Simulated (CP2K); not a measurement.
TiAu: single point with PBEsol

The system is TiAu.

```
Au Ti
1.0
     2.98648    0.00000    0.00000
    -1.49324    2.58636    0.00000
     0.00000    0.00000    4.55402
Au Ti
1 1
Direct
  0.33333 0.66667 0.50000
  0.00000 0.00000 0.00000
```

Measurements of this composition are mostly on another form, of space group No. 51.

```yaml
Program: CP2K 2026.2
Task: single point
Functional: PBEsol
Potentials_or_basis: POTENTIAL_UZH Au GTH-PBE-q11, Ti GTH-PBE-q12; TZVP-MOLOPT-PBE-GTH basis
Density_cutoff: 6803 eV
k_mesh: 10 × 10 × 6
Occupations: fermi-dirac, width 0.05 eV
Spin: no spin polarisation
SCF_solver: diagonalisation with k points
Quickstep_method: GPW
EPS_DEFAULT: 1.0E-10
EPS_SCF: 1.0E-6
MAX_SCF: 100
SCF_GUESS: ATOMIC
k_points_reduced_by_the_point_group: yes
Mesh_centred_on_Gamma: yes
CHOLESKY: OFF
EPS_EIGVAL: 1.0E-7
MIXING_METHOD: BROYDEN_MIXING
MIXING_ALPHA: 0.4
NBUFFER: 8
NGRIDS: 5
Basis_sets: Au TZVP-MOLOPT-PBE-GTH-q11, Ti TZVP-MOLOPT-PBE-GTH-q12
Potentials: Au GTH-PBE-q11 of POTENTIAL_UZH, Ti GTH-PBE-q12 of POTENTIAL_UZH
ADDED_MOS: "[16]"
REL_CUTOFF_Ry: 60 Ry
MIXING_BETA_1/bohr: 1.5 1/bohr
CUTOFF_of_the_grids: 500 Ry
```

The pressure is -4.7 GPa, the band gap on the k mesh is none (metal or under the smearing width) and the mulliken charges are Au +0.11; Ti -0.11 e. The hirshfeld charges are Au +0.10; Ti -0.10 e.

Stress tensor (GPa, compression positive):
```
-4.87  0.00  0.00
 0.00 -4.87  0.00
 0.00  0.00 -4.37
```

Levels at points of the mesh, in eV from the Fermi level:
| k point | band 7 | band 8 | band 9 | band 10 | band 11 | band 12 | band 13 | band 14 | band 15 | band 16 |
| --- | --- | --- | --- | --- | --- | --- | --- | --- | --- | --- |
| (0.00, 0.00, 0.00) | -4.77 | -4.77 | -3.80 | -3.80 | -0.95 | 0.09 | 0.82 | 0.82 | 2.21 | 2.21 |
| (0.00, 0.00, 0.50) | -4.83 | -4.83 | -4.79 | -3.83 | -3.83 | -0.15 | 1.08 | 1.08 | 2.19 | 2.19 |
| (0.00, 0.50, 0.00) | -5.13 | -4.36 | -2.61 | -2.28 | -0.69 | -0.43 | 0.69 | 2.24 | 3.14 | 4.18 |
| (0.00, 0.50, 0.50) | -4.90 | -4.13 | -2.62 | -1.51 | -1.24 | 0.54 | 0.82 | 1.37 | 2.64 | 3.15 |

Run time: 110 s on 1 thread of Arm Neoverse V2, on a shared host, peak memory 0.41 GiB.

Caveat: Mulliken charges move with the basis; the potentials were made for another functional, which shifts forces and pressure; the basis of atomic orbitals isn't converged, which shifts pressures, moduli and gaps. Spin-orbit coupling is left out, which matters for the levels of Au.
